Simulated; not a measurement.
HCl on a (110) slab of InAs (F-43m (No. 216)), 4 planes, outer planes InAs (top) and InAs (bottom), 1 a cell of 52.8 Å², relaxed and still whole (its atoms last):

```
CELL_PARAMETERS angstrom
8.64386 0.00000 0.00000
0.00000 6.11213 0.00000
0.00000 0.00000 24.48289
ATOMIC_POSITIONS crystal
In 0.25000 0.50000 0.32676
In 0.75000 0.50000 0.32676
As 0.50000 0.25000 0.32676
As 0.00000 0.25000 0.32676
In 0.50000 0.00000 0.41502
In 0.00000 0.00000 0.41502
As 0.75000 0.75000 0.41502
As 0.25000 0.75000 0.41502
In 0.74819 0.50348 0.50686
In 0.24976 0.51353 0.51022
As 0.00028 0.25609 0.50446
As 0.49712 0.25904 0.50209
In 0.00676 0.94143 0.57721
In 0.49941 0.96885 0.58037
As 0.25513 0.72665 0.60608
As 0.74755 0.72913 0.59934
Cl 0.57367 0.28835 0.66439
H 0.65499 0.45983 0.63854
```

Computed with DFT PBE+D3(BJ), scalar-relativistic, plane waves, PAW. Settings: cutoff 420 eV, Γ-centred mesh 2×3×1 on the computed 18-atom cell, Gaussian smearing of 0.10 eV; no spin polarisation. The cell repeats along c with a dipole correction in the vacuum.

It binds with 0.56 eV a molecule against the clean slab and the free molecule (no zero-point or thermal terms); its shortest contact is H–As 2.07 Å. Take first-order desorption with no barrier to adsorption, no reaction on the face and an assumed prefactor of 10^13 s⁻¹.

Problem. How long does a molecule stay at 473 K?

Solution. τ = ν⁻¹·exp(E/k_BT) with k_BT = 0.0408 eV: E/k_BT = 13.7, so τ ≈ 9×10^-8 s. At about one hit a site a second (10⁻⁶ mbar) the coverage is near τ × 1 s⁻¹, so a layer needs roughly 1×10^1 mbar.

Problem. Where does its peak lie in a desorption experiment heated at 5 K/s?

Solution. The peak obeys E/(k_B·T_p²) = (ν/β)·exp(−E/k_BT_p). Solving gives T_p ≈ 215 K (E/k_BT_p = 30.3). An error of 0.1 eV in E moves it by about 38 K, and larger molecules have larger prefactors, which lowers it.

Problem. Is this physisorption or chemisorption?

Solution. The tightest contact, Cl–In 2.91 Å, is 1.19 times the sum of covalent radii, and deformation and lateral interaction add up to +0.25 eV; about 0.01 e cross the plane between them. It lies between the two: closer or more distorted than a van der Waals contact, longer than a covalent bond.

The clean reference is an ideal cut relaxed in this small cell. Real faces with dangling bonds reconstruct or are passivated, and a lower clean face would weaken the binding, shorten τ and lower T_p.

Cost: 7 runs of about 40 core-minutes in all, on Intel Xeon 6975P-C (Granite Rapids) (shared hosts).